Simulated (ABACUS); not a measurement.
The system is SnS2 (Berndtite-2T).

```
CELL_PARAMETERS angstrom
3.63900 0.00000 0.00000
-1.81950 3.15147 0.00000
0.00000 0.00000 5.86800
ATOMIC_POSITIONS crystal
Sn 0.00000 0.00000 0.00000
S 0.66667 0.33333 0.75000
S 0.33333 0.66667 0.25000
```

Base run:

* Program: ABACUS 3.10.1
* Functional: PBE
* Potentials or basis: PseudoDojo NC SR 0.5 PBE standard
* Cutoff: 993 eV
* Density cutoff: 3973 eV
* Basis: plane waves
* k mesh: 6 × 6 × 4
* Occupations: fermi-dirac, width 0.05 eV
* Spin: no spin polarisation

Its results: band gap on the k mesh 1.45 eV, indirect (least direct gap 1.94 eV); pressure 4.6 GPa; largest force 0.282 eV/Å.

Question: The run is repeated on the same cell with these changes: functional from PBE to LDA; potentials or basis from PseudoDojo NC SR 0.5 PBE standard to PseudoDojo NC SR 0.4.1 LDA standard. What comes out?

Answer: Band gap on the k mesh 1.26 eV, indirect (least direct gap 1.71 eV); pressure -0.5 GPa; largest force 0.025 eV/Å.

Caveats: spin-orbit coupling is left out, which moves the levels of the heavy elements; this functional lacks dispersion, which binds the layers, so the pressure and a relaxed spacing across them are unreliable (some runs).

A k mesh can miss the band edges.

Wall times with 3 atoms in the input: LDA band structure, 15 s on 4 MPI ranks of Intel Xeon Platinum 8488C (Sapphire Rapids); PBE band structure, 18 s on 4 MPI ranks of Intel Xeon Platinum 8375C (Ice Lake). Launch command: `OMP_NUM_THREADS=1 mpirun -np 4 abacus > log`. Each time covers all that its run computed. The hosts were shared with other jobs.
